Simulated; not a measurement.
# AlPt3: one candidate structure, part 3 of 3

Where does AlPt3 go from the start given, structure listed in a database for this formula (I4/mcm, No. 140)?

DFT PBE, scalar-relativistic, plane waves, PAW. The steps go on from the part before.

## (4) Changed: mp_grid.grid [5, 5, 5]

File input.yaml:

```yaml
crystal:
  lattice:
    - [-2.7561600225, 2.7561600225, 3.974050691]
    - [2.7561600225, -2.7561600225, 3.974050691]
    - [2.7561600225, 2.7561600225, -3.974050691]
  atoms:
    - { symbol: Al, position: [0.75, 0.25, 0.5] }
    - { symbol: Al, position: [0.25, 0.75, 0.5] }
    - { symbol: Pt, position: [0.75, 0.75, 0.0] }
    - { symbol: Pt, position: [0.25, 0.25, 0.0] }
    - { symbol: Pt, position: [0.2098951737, 0.7098951737, 0.9197903473] }
    - { symbol: Pt, position: [0.7901048263, 0.2901048263, 0.0802096527] }
    - { symbol: Pt, position: [0.7098951737, 0.7901048263, 0.5] }
    - { symbol: Pt, position: [0.2901048263, 0.2098951737, 0.5] }
basis:
  ecutwfc: 420
kpoints:
  mp_grid: { grid: [5, 5, 5] }
hamiltonian:
  xc: pbe
scf:
  occupations: { method: gaussian, width: 0.1 }
output:
  forces: true
  eigenvalues: true
  stress: true
```

On the command line:

```sh
> dft run input.yaml --threads 1 --pin off --max-ram 2560MiB --backend cpu --events-out ev --progress --plain --runs-dir out
```

Standard output (excerpt; [...] marks lines left out):

```text
Warning: RAYON_NUM_THREADS=1 ignored (pool sized by the plan → 1); use --threads N
[...]
Pseudopotentials: kind: paw
Pseudopotential: Al, paw, valence charge 3, recommended cutoff 420 eV (normal), Al.paw
Pseudopotential: Pt, paw, valence charge 18, recommended cutoff 420 eV (normal), Pt.paw
Functional definition: PBE
[...]
Crystal: 8 atoms, lattice volume = 120.754 Å³
[...]
  atom   5  Pt     0.01665069     0.01665069     0.00000000
  atom   6  Pt    -0.01665069    -0.01665069     0.00000000
  atom   7  Pt    -0.01665069     0.01665069     0.00000000
  atom   8  Pt     0.01665069    -0.01665069     0.00000000
[...]
--- Stress (GPa, compression-positive) ---
        0.125685       0.000000       0.000000
        0.000000       0.125685       0.000000
        0.000000       0.000000      -0.052874
  P = ⅓ Tr σ = 0.0662 GPa (0.662 kbar)
--- Band table (eV; the first three rows and the last of 18) ---
[...]
```

It took 7.4 s on 1 thread of Arm Neoverse V2, shared host; peak memory 0.42 GiB.

```csv
run,ending,energy change,pressure (GPa),gap (eV),force (eV/Å),cycles,time
step 3,converged,0,0.0,0.00,0.00,-,4.7 min
variant,converged,+1.9 meV/atom,0.1,0.00,0.02,6,7.4 s
```

Changing the k-point mesh moves the energy by +1.9 meV/atom, and the largest force goes from 0.00 to 0.02 eV/Å. Sampling errors of the energy have no fixed sign.

## (5) Results

The summary covers parts 1 to 3. Changes of volume or cell count from the first structure of part 1.

Formation energies count from the elements, computed with the same settings in runs not shown here.

```
                          quantity                                                                      value
               cell (conventional)  a = 5.512 Å, b = 5.512 Å, c = 7.948 Å, α = 90.00°, β = 90.00°, γ = 90.00°
                       space group                                                           I4/mcm (No. 140)
                            volume                                                              15.09 Å³/atom
                   gap on the mesh                                                               none (metal)
formation energy from the elements                                                             -0.692 eV/atom
```

What this shows: The space group stayed I4/mcm, and from the first guess the volume went from 15.11 to 15.09 Å³/atom. With -0.69 eV/atom it lies under the elements, which doesn't yet make it stable against other compounds of them. The runs treat Pt without spin-orbit coupling.
